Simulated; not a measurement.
Ga₂Cu: checking dH/dP = V

Computed with DFT PBE, scalar-relativistic, plane waves, PAW. Settings: 420 eV cutoff, 14×14×8 k-mesh, Gaussian smearing of 0.10 eV, no spin polarisation.

Starting point, cell and atoms relaxed:

```yaml
crystal:
  lattice:
    - [2.85983, 0.00000, 0.00000]
    - [0.00000, 2.85983, 0.00000]
    - [0.00000, 0.00000, 5.84522]
  atoms:
    - { symbol: Ga, position: [0.50000, 0.50000, 0.28310] }
    - { symbol: Ga, position: [0.50000, 0.50000, 0.71690] }
    - { symbol: Cu, position: [0.00000, 0.00000, 0.00000] }
```

Cell and atoms were relaxed at each target pressure within the start's symmetry (P4/mmm), at zero temperature; other phases can be more stable under pressure. H = E + PV with P the target; E is the free energy at the smearing used, whose derivative the pressure is, per atom and counted from zero pressure. The mesh named is that at zero pressure; some other pressures ran on another.

| P (GPa) | V (Å³/atom) | E − E0 (meV) | H − H0 (meV) |
| --- | --- | --- | --- |
| 0 | 15.935 | 0.0 | 0.0 |
| 3 | 15.375 | 5.1 | 293.0 |
| 8 | 14.641 | 29.8 | 760.9 |
| 15 | 13.890 | 82.0 | 1382.5 |
| 30 | 12.752 | 238.0 | 2625.7 |
| 60 | 11.381 | 611.7 | 4873.6 |

Q: Thermodynamics gives dH/dP = V along a relaxed path. Integrate V over P by the trapezoid rule and compare with the computed enthalpies.

A: With 1 eV/Å³ = 160.22 GPa, each step adds the mean volume times ΔP / 160.22:
```csv
P (GPa),∫V dP (meV),H − H0 (meV),difference (meV)
3,293.1,293.0,0.1
8,761.5,760.9,0.6
15,1384.8,1382.5,2.3
30,2631.9,2625.7,6.2
60,4891.2,4873.6,17.6
```

V(P) curves upward, so the trapezoid rule runs high; integrating a smooth curve through the same points puts that excess at about 17.6 meV at 60 GPa, against the 17.6 meV found.

Q: At 60 GPa, how much of the enthalpy change is stored energy and how much is the PV term?

A: E rises by 612 meV/atom and PV is 60 × 11.381 / 160.22 = 4262 meV/atom, so PV makes 87 % of ΔH. So between rival structures at high pressure a small difference in volume can outweigh the difference in energy: 1 % of this volume is worth 42.6 meV/atom at this pressure.

Q: What bulk modulus do the lowest pressures give, and how is the compression shared among the axes?

A: From the pressures that the runs reached, -2.98 GPa (16.656 Å³) and 3.02 GPa (15.375 Å³), B = −ΔP/Δln V = 6.00 / 0.0800 = 75 GPa, a mean over that range. The linear compressibilities −Δln(length)/ΔP are 5.16 along a, 5.16 along b, 3.02 along c (in TPa⁻¹). With fixed angles they add up to 1/B: 13.33 against 13.33. Softest: a and b, at 39 % of the volume change per axis.

Time and hardware: 7 of the runs behind this (inputs of 3 atoms) took 37 s to 2.5 min of wall time each (median 1.8 min), on one thread of Intel Xeon Platinum 8488C (Sapphire Rapids), where recorded. Of these: PBE cell relaxation, 37 s. Some hosts were shared, so the times are rough. The program was a development build.
